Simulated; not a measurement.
**How far is PAW off for KLuS2?**

```
K Lu S
1.0
     1.97450    1.13998    7.29033
    -1.97450    1.13998    7.29033
     0.00000   -2.27996    7.29033
K Lu S
1 1 2
Direct
  0.00000 0.00000 0.00000
  0.50000 0.50000 0.50000
  0.23369 0.23369 0.23369
  0.76631 0.76631 0.76631
```

Atoms are numbered in the order listed.

Structure: COD 2105802, as refined from experiment and not relaxed.

Spin–orbit coupling is left out, though it moves levels of the heavy atoms by tenths of an eV or more.

All numbers are computed: DFT, PBE, PAW with the program's default frozen-core files, scalar-relativistic; DFT, PBE, all-electron LAPW, scalar-relativistic.

For PAW: a Γ-centred 7×7×7 k mesh, Fermi–Dirac smearing of 0.01 eV, cutoff 420 eV, no spin polarisation. LAPW targets a basis error of 1 meV/atom. The runs share mesh, smearing and spin set-up. Plane-wave (PAW) pressures include the program's estimate of the Pulay term.

Stress and pressure are positive in compression.

Levels count from the top of the valence band.

| quantity | PAW | LAPW |
| --- | --- | --- |
| pressure (GPa) | 0.87 | 0.87 |
| force on S3, z (eV/Å) | -0.047 | -0.046 |
| band gap (eV) | 2.292 | 2.293 |
| highest filled level at T (eV) | -0.110 | -0.110 |
| lowest empty level at T (eV) | 3.771 | 3.771 |
| highest filled level at S0 (eV) | -1.362 | -1.362 |
| lowest empty level at S0 (eV) | 3.872 | 3.872 |
| highest filled level at H0 (eV) | -1.347 | -1.346 |
| lowest empty level at H0 (eV) | 3.843 | 3.844 |

PAW's pressure differs from the LAPW value by about 0.01 GPa or less.

Of two timed runs behind this (inputs of 4 atoms), the shorter took 36 s of wall time and the longer 69 s, on one thread of Arm Neoverse V2. Launch command: `dft run input.yaml --threads 1 --pin off --max-ram 4096MiB --backend cpu --events-out ev --progress --plain --runs-dir out`. The hosts were shared with other jobs. The program was a development build.
